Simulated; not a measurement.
Input and command of a calculation (plane waves; scalar-relativistic PAW potentials unless the input names others):

```yaml
crystal:
  lattice:
    - [1.9058464715, -5.275004948, 0.0]
    - [1.9058464715, 5.275004948, 0.0]
    - [0.0, 0.0, 3.7959295005]
  atoms:
    - { symbol: Ge, position: [0.8694606008, 0.1305393992, 0.25] }
    - { symbol: Ge, position: [0.1305393992, 0.8694606008, 0.75] }
    - { symbol: S, position: [0.6440381582, 0.3559618418, 0.25] }
    - { symbol: S, position: [0.3559618418, 0.6440381582, 0.75] }
basis:
  ecutwfc: 420
kpoints:
  mp_grid: { grid: [10, 10, 10] }
hamiltonian:
  xc: pbesol
  dispersion: d4
scf:
  occupations: { method: fermi_dirac, width: 0.005 }
output:
  forces: true
  eigenvalues: true
  stress: true
```

```bash
dft run input.yaml --threads 1 --pin off --max-ram 2560MiB --backend cpu --events-out ev --progress --plain --runs-dir out
```

Abridged log:
```
Basis set: ecut = 420 eV, 1499 PW (Γ), exchange–correlation on 80×80×54 points (8 copies of the dense FFT grid, shifted against one another)
Bands: 24, of which v1, the nominal top of the filled ones, is band 20 counted from 1 (19 counted from 0)
Symmetry: 8 space group operations
k-points: 186 of 1000
SCF iter   1: F=—  HF=-10278.736320 eV  |F-HF|=—  |Δ(HF+E_count)|=         —  Δρ=4.31e-3  dr2=2.06e-2  ethr=1.77e-3  ⟨swp⟩=6.1  Hψ=20254  notcnv=0
SCF iter   2: F=—  HF=-10278.729760 eV  |F-HF|=—  |Δ(HF+E_count)|=   6.56e-3  Δρ=1.76e-3  dr2=2.71e-3  ethr=5.16e-5  ⟨swp⟩=2.3  Hψ=7821  notcnv=0
SCF iter   3: F=—  HF=-10278.729383 eV  |F-HF|=—  |Δ(HF+E_count)|=   3.77e-4  Δρ=5.23e-4  dr2=1.88e-4  ethr=6.76e-6  ⟨swp⟩=3.0  Hψ=8929  notcnv=0
SCF iter   4: F=—  HF=-10278.729401 eV  |F-HF|=—  |Δ(HF+E_count)|=   1.84e-5  Δρ=2.18e-4  dr2=3.44e-5  ethr=4.70e-7  ⟨swp⟩=2.0  Hψ=8799  notcnv=0
SCF iter   5: F=—  HF=-10278.729378 eV  |F-HF|=—  |Δ(HF+E_count)|=   2.36e-5  Δρ=4.88e-5  dr2=1.63e-6  ethr=8.60e-8  ⟨swp⟩=2.0  Hψ=8184  notcnv=0
SCF iter   6: F=—  HF=-10278.729379 eV  |F-HF|=—  |Δ(HF+E_count)|=   8.66e-7  Δρ=1.32e-5  dr2=1.05e-7  ethr=4.09e-9  ⟨swp⟩=2.9  Hψ=8063  notcnv=0
SCF iter   7: F=-10278.729379 eV  HF=-10278.729379 eV  |F-HF|=4.13e-10  |Δ(HF+E_count)|=   6.26e-8  Δρ=2.83e-6  dr2=3.91e-9  ethr=2.50e-10  ⟨swp⟩=4.0  Hψ=14032  notcnv=0
WARN: dispersion: an atom stands within reach of a switch of its C6 between two reference coordination numbers of its element: through that C6 alone, e_disp changes by 0.025 eV or more while the distances to its neighbours run over a stretch of 0.05 Å that contains this geometry (sites counted from 0 in the run's list of atoms or, in a supercell that it derives, in that cell's: here a list of 4) — site 0 (Ge): coordination number 3.410 (about 3.10 to 3.72 with every neighbour 0.05 Å farther or nearer), switch near 3.251 between the references 3.718 (weight 0.86) and 2.784 (weight 0.14), e_disp ...
SCF 1 converged in 7 iterations: F = -10278.729379 eV  dr2 = 3.91e-9
SCF converged after 7 iterations
Free energy (F): -10278.729379 eV
Harris-Foulkes:  -10278.729379 eV  (|F-HF|=4.13e-10)
Internal energy: -10278.729379 eV  (E = F + TS)
E sigma→0 (E₀):  -10278.729379 eV
Fermi energy:    8.790319 eV
  E_disp       = -0.847484  (pairwise vdW)
--- Forces (eV/Å), atoms counted from 1 ---
  atom   1  Ge     0.00000000     0.04318067     0.00000000
  atom   2  Ge     0.00000000    -0.04318067     0.00000000
  atom   3  S      0.00000000     0.00021181     0.00000000
  atom   4  S      0.00000000    -0.00021181     0.00000000
--- Stress (GPa, compression-positive) ---
        0.224383       0.000000       0.000000
        0.000000      -0.869388       0.000000
        0.000000       0.000000       0.405176
  P = ⅓ Tr σ = -0.0799 GPa (-0.799 kbar)
```

Apart from outputs, empty bands and the relaxation, which only the reference makes, the input differs from a reference run on usual settings in hamiltonian.dispersion: not typed → "d4"; scf.occupations.method: "gaussian" → "fermi_dirac"; scf.occupations.width: 0.02 → 0.005. The reference, at the same geometry, ended its own course with pressure -0.02 GPa, largest force 0.003 eV/Å, gap on the mesh 0.19 eV. This run converged in 7 SCF iterations with an energy at zero smearing 212 meV/atom below the reference's (the Hamiltonian itself differs), pressure -0.08 GPa, largest force 0.043 eV/Å, gap on the mesh 0.19 eV.

The run took 27 s on 1 thread of AMD EPYC (Zen 3) (shared host), peak memory 0.56 GiB.